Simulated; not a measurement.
**MgAu: how the free axis answers a strain**

MgAu, Pm-3m, a = 3.258 Å. The structure is a COD entry; whether it is the stable form wasn't checked. The program: PBEsol, PAW, 420 eV, Γ-centred 14×14×14 mesh on 2 atoms, Gaussian smearing 0.10 eV; no spin polarisation. Series: biaxial strain in the a-b plane, c and atoms relaxed; x is the strain in per cent. y is the change of c in per cent of 3.258 Å.

```tsv
x (%)	y (%)
-3.0	4.98
-2.0	2.99
-1.0	1.49
0.0	0.00
1.0	-1.21
2.0	?
3.0	-4.00
```

**Question.** Fit y = c1 x + c2 x² to the other rows, say what c1 measures, and predict the missing y.

**Answer.** Least squares on the rows shown. y = −1.467 x + 0.05180 x². With no stress along c, c1 = −2C12/C11 = -1.467. At −2 the volume would not change at all; a value this near to it means that the crystal resists a change of volume much more than one of shape. With a term in x³ added, the coefficient of x becomes -1.316, 10 % less, which shows how far this figure hangs on the form. At x = 2.0 the fit asked for gives -2.73 %. The run gave -2.55 %, so the fit is 0.18 % too low, within twice the rms miss on the fitted rows (0.13 %).

Spin–orbit coupling is left out, which can shift energies with elements as heavy as these.

Wall times with 2 atoms in the input, where recorded: PBEsol single point, 5 s; PBEsol cell relaxation (6 runs), 38 to 49 s each. They ran on one thread (processor not recorded). This isn't a like-for-like benchmark. The program was a development build.
